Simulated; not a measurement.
ZnNi:

```
Zn Ni
1.0
     2.75418    0.00000    0.00000
     0.00000    2.75418    0.00000
     0.00000    0.00000    3.21400
Zn Ni
1 1
Direct
  0.50000 0.50000 0.50000
  0.00000 0.00000 0.00000
```

- Program: an electronic-structure code
- Task: relaxation of cell and atoms
- Functional: PBEsol
- Potentials or basis: all-electron LAPW, scalar-relativistic
- Basis error allowed: 0.001 eV/atom
- k mesh: 7 × 7 × 6
- Occupations: fermi-dirac, width 0.05 eV
- Spin: collinear spin, ferromagnetic start
- Starting moments: [0.0, 1.0] μB

At the start: volume 12.19 Å³/atom.

Task: Where does the relaxation end?

Result: Over 6 steps the energy falls by 23.8 meV/atom and the volume is 11.47 Å³/atom (-5.9 %); space group P4/mmm (No. 123, to 0.05 Å); moment 0.00 μB per cell.

The path:
| step | energy change (eV) | largest force (eV/Å) | volume (Å³) |
| --- | --- | --- | --- |
| 1 | 0.0000 | 0.0000 | 24.38 |
| 2 | -0.0387 | 0.0000 | 23.50 |
| 3 | -0.0472 | 0.0000 | 22.83 |
| 4 | -0.0475 | 0.0000 | 22.92 |
| 5 | -0.0476 | 0.0000 | 22.93 |
| 6 | -0.0476 | 0.0000 | 22.93 |

Final structure:
```xyz
2
Lattice="2.6657 0.0000 0.0000 0.0000 2.6657 0.0000 0.0000 0.0000 3.2274" Properties=species:S:1:pos:R:3 pbc="T T T"
Zn    1.3328    1.3328    1.6137
Ni    0.0000    0.0000    0.0000
```

Caveat: the k mesh is thin for a metal, which can move the energy by tens of meV per atom; the starting moments weren't kept.

Run time: the PBEsol cell relaxation behind this (2 atoms in its input) took 60 s (wall time) on 2 threads of Arm Neoverse V1, with a peak memory of 0.46 GiB. Launch command: `dft run input.yaml --threads 2 --pin off --max-ram 6144MiB --backend cpu --events-out ev --progress --plain --runs-dir out`. The host was shared, so the time is rough. The program was a development build.
